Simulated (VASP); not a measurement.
The system is InAg3.

```
In Ag
1.0
     4.18705    0.00000    0.00000
     0.00000    4.18705    0.00000
     0.00000    0.00000    4.18705
In Ag
1 3
Direct
  0.00000 0.00000 0.00000
  0.00000 0.50000 0.50000
  0.50000 0.50000 0.00000
  0.50000 0.00000 0.50000
```

The cell comes from a database or a generator and needn't be the stable form of this composition.

```yaml
Program: VASP 6.6.1
Task: relaxation of cell and atoms
Functional: PBE
Potentials_or_basis: VASP PAW PBE potentials, release 64 (In_d, Ag)
Cutoff: 600 eV
k_mesh: 4 × 4 × 4
Occupations: gaussian, width 0.1 eV
Spin: no spin polarisation
```

At the start: pressure 3.5 GPa; volume 18.35 Å³/atom.

Question: How do energy, volume and symmetry change on relaxing?

Answer: Over 3 steps the energy falls by 7.7 meV/atom and the volume is 19.10 Å³/atom (+4.1 %); space group Pm-3m (No. 221, to 0.05 Å).

Step by step:
| step | energy change (eV) | largest force (eV/Å) | pressure (GPa) | volume (Å³) |
| --- | --- | --- | --- | --- |
| 1 | 0.0000 | 0.0000 | 3.45 | 73.40 |
| 2 | -0.0257 | 0.0000 | -1.23 | 77.69 |
| 3 | -0.0308 | 0.0000 | 0.01 | 76.39 |

Final structure:
```
In Ag
1.0
     4.24303    0.00000    0.00000
     0.00000    4.24303    0.00000
     0.00000    0.00000    4.24303
In Ag
1 3
Direct
  0.00000 0.00000 0.00000
  0.00000 0.50000 0.50000
  0.50000 0.50000 0.00000
  0.50000 0.00000 0.50000
```

Caveat: the k mesh is coarse (spacing up to 0.38 Å⁻¹), so the values aren't converged.

Time and hardware: the PBE cell relaxation behind this (4 atoms in its input) took 48 s of wall time on one MPI rank of Intel Xeon Platinum 8488C (Sapphire Rapids). Command: `mpirun -np 1 vasp_std > vasp.out`. The host was shared with other jobs, which can slow a run.
